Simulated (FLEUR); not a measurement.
The system is CrB2.

```xyz
3
Lattice="2.9700 0.0000 0.0000 -1.4850 2.5721 0.0000 0.0000 0.0000 3.0700" Properties=species:S:1:pos:R:3 pbc="T T T"
Cr    0.0000    0.0000    0.0000
B     1.4850    0.8574    1.5350
B     0.0000    1.7147    1.5350
```

Base run:

* Program: FLEUR MaX-R8.1 (later development tree)
* Functional: PBEsol
* Potentials or basis: all-electron
* Basis: FLAPW
* Kmax: 4.83 1/bohr
* k mesh: 8 × 8 × 7
* Occupations: fermi-dirac, width 0.05 eV
* Spin: collinear spin, ferromagnetic start
* Starting moments: [3.001, 0.0, 0.0] μB
* Hubbard terms: Cr d U = 6 eV

Its results: band gap on the k mesh none (metal or under the smearing width); net moment 2.76 μB per cell; site moments Cr +3.04; B -0.10 μB.

Q: The run is repeated on the same cell with these changes: hubbard terms from Cr d U = 6 eV to Cr d U = 0.0 eV. What comes out?

A: Band gap on the k mesh none (metal or under the smearing width); net moment 1.07 μB per cell; site moments Cr +1.09; B -0.01 μB.

Caveats: a cell with one magnetic atom can't hold antiferromagnetic order, which such compounds often take; the U is typed as a test and isn't derived for this compound.

Run times: of two timed runs behind this (PBEsol+U single point; inputs of 3 atoms), the shorter took 1.9 min of wall time and the longer 2.5 min, on one thread of Arm Neoverse V1. Launch command: `inpgen -f crystal.txt -profile fastHighL; fleur_MPI`. The hosts were shared, so the times are rough.
